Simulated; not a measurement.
CdCl2 (started from an entry of an open crystallographic database) at its r2SCAN+rVV10 geometry, run in a plane-wave code at 4 levels of theory. Calculated for a static, non-magnetic cell.

The LDA input:
```yaml
crystal:
  lattice:
    - [1.9164339755, 1.1064536716, 5.8205414216]
    - [-1.9164339755, 1.1064536716, 5.8205414216]
    - [0.0, -2.2129073432, 5.8205414216]
  atoms:
    - { symbol: Cd, position: [0.0, 0.0, 0.0] }
    - { symbol: Cl, position: [0.2511284626, 0.2511284626, 0.2511284626] }
    - { symbol: Cl, position: [0.7488715374, 0.7488715374, 0.7488715374] }
kpoints:
  mp_grid: { grid: [8, 8, 8] }
  band_path:
    path:
      - [0.0, 0.0, 0.0]
      - [0.5, 0.5, 0.5]
      - [0.8092426876, 0.1907573124, 0.5]
      - [0.5, -0.1907573124, 0.1907573124]
      - [0.5, 0.0, 0.0]
      - [0.3453786562, -0.3453786562, 0.0]
      - [0.6546213438, 0.0, 0.3453786562]
      - [0.5, 0.0, 0.5]
      - [0.0, 0.5, 0.5]
    npoints: 1
hamiltonian:
  xc: lda
scf:
  occupations: { method: fixed }
  n_extra_bands: 4
output:
  forces: true
  stress: true
  eigenvalues: true
  write_density: true
  write_potential: true
  elf: true
  volumetric_format: npy
```

Main results, then, where recorded, the levels near the gap in eV from the Fermi energy (columns number the bands from 0), one row a point of the path (Γ, T, H₂, H₀, L, S₀, S₂, F, F):
```
Crystal: 3 atoms, lattice volume = 74.053 Å³
Symmetry: 12 space group operations
Space group: R-3m (ITA 166)
```
```
Basis set: ecut = 420 eV, 1453 PW (Γ), FFT grids on a1−a2, a2, −a2+a3
k-points: 65 of 512
SCF 1 converged in 7 iterations: F = -10209.176255 eV  dr2 = 8.98e-9
Free energy (F): -10209.176255 eV
Fermi energy:    3.771131 eV
--- Forces (eV/Å), atoms counted from 1 ---
  atom   1  Cd      0.00000      0.00000      0.00000
  atom   2  Cl      0.00000      0.00000      0.30083
  atom   3  Cl      0.00000      0.00000    -0.30083
--- Stress (GPa, compression-positive) ---
       -2.820748       0.000000       0.000000
        0.000000      -2.820748       0.000000
        0.000000       0.000000      -2.409210
  P = ⅓ Tr σ = -2.6836 GPa (-26.836 kbar)
```
```tsv
band_12	band_13	band_14	band_15	band_16	band_17	band_18	band_19
-0.676	-0.676	-0.230	-0.212	-0.212	3.177	5.817	8.766
-1.436	-0.808	-0.808	-0.090	-0.090	4.366	5.873	9.080
-2.518	-2.125	-1.755	-0.495	-0.361	5.029	7.783	8.205
-2.518	-2.125	-1.755	-0.495	-0.361	5.029	7.783	8.205
-2.731	-1.637	-1.516	-0.702	-0.358	4.784	7.068	8.970
-2.385	-2.308	-1.764	-0.492	-0.384	5.058	7.924	8.153
-2.385	-2.308	-1.764	-0.492	-0.384	5.058	7.924	8.153
-3.051	-1.715	-1.224	-0.087	0.000	4.189	6.273	8.642
-3.051	-1.715	-1.224	-0.087	0.000	4.189	6.273	8.642
```

With LDA the valence top lies at F and the conduction bottom at Γ, 3.18 eV higher; the smallest vertical gap, at Γ, is 3.39 eV.

r2SCAN. Against the first input these blocks differ (the band path and keys that only write files left aside):
```yaml
hamiltonian:
  xc: r2scan
```

```
Basis set: ecut = 500 eV, 1845 PW (Γ), FFT grids on a1−a3, a2−a3, a3
k-points: 65 of 512
SCF 1 converged in 6 iterations: F = -10439.338647 eV  dr2 = 7.94e-8
Free energy (F): -10439.338647 eV
Fermi energy:    3.624888 eV
--- Forces (eV/Å), atoms counted from 1 ---
  atom   1  Cd      0.00000      0.00000      0.00000
  atom   2  Cl      0.00000      0.00000      0.01175
  atom   3  Cl      0.00000      0.00000    -0.01175
--- Stress (GPa, compression-positive) ---
        0.914681       0.000000       0.000000
        0.000000       0.914681       0.000000
        0.000000       0.000000       0.843799
  P = ⅓ Tr σ = 0.8911 GPa (8.911 kbar)
```
```tsv
band_12	band_13	band_14	band_15	band_16	band_17	band_18	band_19
-0.672	-0.672	-0.223	-0.218	-0.218	4.163	6.785	9.750
-1.389	-0.802	-0.802	-0.098	-0.098	5.250	6.898	10.083
-2.475	-2.079	-1.709	-0.480	-0.353	5.910	8.752	9.175
-2.475	-2.079	-1.709	-0.480	-0.353	5.910	8.752	9.175
-2.664	-1.587	-1.492	-0.680	-0.355	5.660	8.025	9.950
-2.338	-2.268	-1.718	-0.474	-0.377	5.937	8.886	9.137
-2.338	-2.268	-1.718	-0.474	-0.377	5.937	8.886	9.137
-2.985	-1.691	-1.199	-0.090	0.000	5.080	7.262	9.443
-2.985	-1.691	-1.199	-0.090	0.000	5.080	7.262	9.443
```

r2SCAN gives an indirect gap of 4.16 eV, from F to Γ; the least direct gap is 4.38 eV at Γ. At this geometry r2SCAN finds +0.89 GPa, compression counted positive: its own equilibrium volume is larger.

**Question.** Another run on the same cell gave
```
Basis set: ecut = 420 eV, 1453 PW (Γ), FFT grids on a1−a2, a2, −a2+a3
k-points: 32 of 216
SCF 1 stopped early in 2 iterations: F = -10416.706183 eV  dr2 = 1.02e-5
SCF 2 stopped early in 6 iterations: F = -10421.944866 eV  dr2 = 1.04e-6
hybrid outer 1: dexx = +1.060e-2 eV, tail = 2.93e-5 eV
SCF 3 converged in 5 iterations: F = -10421.944868 eV  dr2 = 3.62e-10
hybrid outer 2: dexx = +2.358e-7 eV, tail = 2.31e-8 eV, Δε = 2.73e-3 eV, ΔF = 5.23e-5 eV/Å
Free energy (F): -10421.944868 eV
Fermi energy:    3.059365 eV
--- Forces (eV/Å), atoms counted from 1 ---
  atom   1  Cd      0.00000      0.00000      0.00000
  atom   2  Cl      0.00000      0.00000      0.08030
  atom   3  Cl      0.00000      0.00000    -0.08030
--- Stress (GPa, compression-positive) ---
        1.377428       0.000000       0.000000
        0.000000       1.377428       0.000000
        0.000000       0.000000       1.120176
  P = ⅓ Tr σ = 1.2917 GPa (12.917 kbar)
```
```tsv
band_12	band_13	band_14	band_15	band_16	band_17	band_18	band_19
-0.652	-0.652	-0.211	-0.211	-0.211	4.921	7.521	10.594
-1.423	-0.790	-0.790	-0.082	-0.082	6.088	7.601	10.938
-2.592	-2.183	-1.765	-0.495	-0.359	6.836	9.530	9.963
-2.592	-2.183	-1.765	-0.495	-0.359	6.836	9.530	9.963
-2.772	-1.661	-1.531	-0.719	-0.351	6.572	8.808	10.791
-2.450	-2.377	-1.778	-0.488	-0.384	6.865	9.674	9.918
-2.450	-2.377	-1.778	-0.488	-0.384	6.865	9.674	9.918
-3.128	-1.740	-1.241	-0.073	0.000	5.956	7.984	10.270
-3.128	-1.740	-1.241	-0.073	0.000	5.956	7.984	10.270
```
Which level of theory and mesh gave it?

**Answer.** It is HSE06, judged by the exchange loop and the size of the gap (a near hybrid could fit too), on 6×6×6; the blocks that differ from the first input, but for the band path:
```yaml
kpoints:
  mp_grid: { grid: [6, 6, 6] }
hamiltonian:
  xc: hse06
```
The HSE06 gap is indirect, 4.92 eV (F to Γ), below the direct gap of 5.13 eV at Γ. With the atoms held, the mean pressure is +1.3 GPa (compression positive). (The program warns that its thresholds are loose for a hybrid's stress.)

HSE06+SOC. Against the first input these blocks differ (the band path and keys that only write files left aside):
```yaml
kpoints:
  mp_grid: { grid: [4, 4, 4] }
hamiltonian:
  xc: hse06
scf:
  occupations: { method: fixed }
  n_extra_bands: 8
magnetization:
  noncollinear: true
  spin_orbit: true
output:
  eigenvalues: true
```

```
Basis set: ecut = 420 eV, 1453 PW (Γ), FFT grids on a1−a3, a2−a3, a3
k-points: 13 of 64
SCF 1 stopped early in 5 iterations: F = -10419.404165 eV  dr2 = 6.44e-5
Exchange kernel: α = 0.2500, screened, ω = 0.2079 Å⁻¹, Wigner–Seitz truncation, v(0) = 1031.9790 eV·Å³, q-mesh 4×4×4
SCF 2 stopped early in 5 iterations: F = -10420.939923 eV  dr2 = 2.45e-6
hybrid outer 1: dexx = +1.052e-2 eV, tail = 2.97e-5 eV
SCF 3 converged in 4 iterations: F = -10420.939935 eV  dr2 = 4.91e-8
hybrid outer 2: dexx = +2.455e-7 eV, tail = 1.31e-7 eV, Δε = 2.95e-3 eV
Free energy (F): -10420.939935 eV
Fermi energy:    3.078248 eV
```
```tsv
band_24	band_25	band_26	band_27	band_28	band_29	band_30	band_31	band_32	band_33	band_34	band_35	band_36	band_37	band_38	band_39
-0.739	-0.739	-0.613	-0.613	-0.254	-0.254	-0.216	-0.216	-0.197	-0.197	4.906	4.906	7.494	7.494	10.439	10.439
-1.447	-1.447	-0.856	-0.856	-0.752	-0.752	-0.125	-0.125	-0.068	-0.068	6.073	6.073	7.575	7.575	10.764	10.764
-2.609	-2.609	-2.200	-2.200	-1.782	-1.782	-0.510	-0.510	-0.371	-0.371	6.819	6.819	9.495	9.495	9.946	9.946
-2.609	-2.609	-2.200	-2.200	-1.782	-1.782	-0.510	-0.510	-0.371	-0.371	6.819	6.819	9.495	9.495	9.946	9.946
-2.790	-2.790	-1.698	-1.698	-1.530	-1.530	-0.735	-0.735	-0.363	-0.363	6.555	6.555	8.781	8.781	10.763	10.763
-2.467	-2.467	-2.393	-2.393	-1.795	-1.795	-0.504	-0.504	-0.396	-0.396	6.848	6.848	9.633	9.633	9.908	9.908
-2.467	-2.467	-2.393	-2.393	-1.795	-1.795	-0.504	-0.504	-0.396	-0.396	6.848	6.848	9.633	9.633	9.908	9.908
-3.147	-3.147	-1.765	-1.765	-1.251	-1.251	-0.102	-0.102	0.000	0.000	5.939	5.939	7.959	7.959	10.255	10.255
-3.147	-3.147	-1.765	-1.765	-1.251	-1.251	-0.102	-0.102	0.000	0.000	5.939	5.939	7.959	7.959	10.255	10.255
```

With HSE06+SOC the valence top lies at F and the conduction bottom at Γ, 4.91 eV higher; the smallest vertical gap, at Γ, is 5.10 eV.

The hybrids run on coarser meshes, which limits their stresses and small splittings of levels.

Totals of different functionals, or with and without spin-orbit coupling, can't be compared.

Only the levels marked +SOC include spin-orbit coupling.

The meshes of the hybrids are coarse, so their gaps aren't converged to the digits shown.

Time and hardware: 7 timed runs behind this (inputs of 3 atoms) needed 3.8 s to 4.9 min of wall time each (median 12 s), on 2 threads of Intel Xeon Platinum 8488C (Sapphire Rapids). For example: LDA single point, 3.8 s; r2SCAN single point, 7.3 s; r2SCAN+rVV10 relaxation, 55 s; HSE06 single point, 3.8 min. Launch command: `dft run input.yaml --threads 2 --pin off --max-ram 2211MiB --backend cpu --events-out ev --progress --plain --runs-dir out`. The times give a sense of scale, and aren't a controlled comparison. The hosts were shared, so the times are rough. The program was a development build.
